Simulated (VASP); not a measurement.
A run of VASP 6.6.1 is set up as follows.

The input INCAR:

```
SYSTEM = NiO2
ALGO = Fast
EDIFF = 1E-7
ENCUT = 520
GGA = PE
ISIF = 2
ISMEAR = 0
ISPIN = 2
LASPH = .True.
LCHARG = .False.
LDAU = .True.
LDAUJ = 0 0
LDAUL = 2 -1
LDAUPRINT = 1
LDAUTYPE = 2
LDAUU = 6 0
LMAXMIX = 4
LORBIT = 11
LREAL = .False.
LWAVE = .False.
MAGMOM = 1 0 0
NELM = 150
NUPDOWN = 2
PREC = Accurate
SIGMA = 0.05
```

The input KPOINTS:

```
k-points
0
Gamma
  8 8 4
  0 0 0
```

File POSCAR:

```
NiO2
1.0
    2.4376995600     -1.4070497400      0.0000000000
    2.4376995600      1.4070497400      0.0000000000
   -1.6073197100      0.0000000000      4.5253091800
Ni O
1 2
Direct
    0.0000000000      0.0000000000      0.0000000000
    0.7380000000      0.7380000000      0.2310000000
    0.2620000000      0.2620000000      0.7690000000
```

Potentials or basis: VASP PAW PBE potentials, release 64 (Ni, O).

Run with:

```bash
$ cat potpaw_PBE.64/Ni/POTCAR potpaw_PBE.64/O/POTCAR > POTCAR
$ mpirun -np 1 vasp_std > vasp.out
```

Question: What does it give for the pressure?

Answer: -2.5 GPa.

Question: What does it give for the largest force?

Answer: 1.446 eV/Å.

Eigenvalues of the final occupation matrices:
| site | spin | trace | eigenvalues |
| --- | --- | --- | --- |
| site 1 d | 1 | 4.63 | 0.56 0.99 0.99 1.00 1.09 |
| site 1 d | 2 | 3.76 | 0.36 0.54 0.93 0.95 0.97 |

Caveat: the total moment is fixed, so each spin has its own Fermi level; a cell with one magnetic atom can't hold antiferromagnetic order, which such compounds often take; forces of over 1 eV/Å show positions far from the minimum, so gaps and moduli don't describe the material at rest. The state reached can hang on the start; a lower one may exist.

The PBE+U single point behind this (3 atoms in its input) took 88 s on one MPI rank of Intel Xeon Platinum 8488C (Sapphire Rapids). The host was shared, so the time is rough.
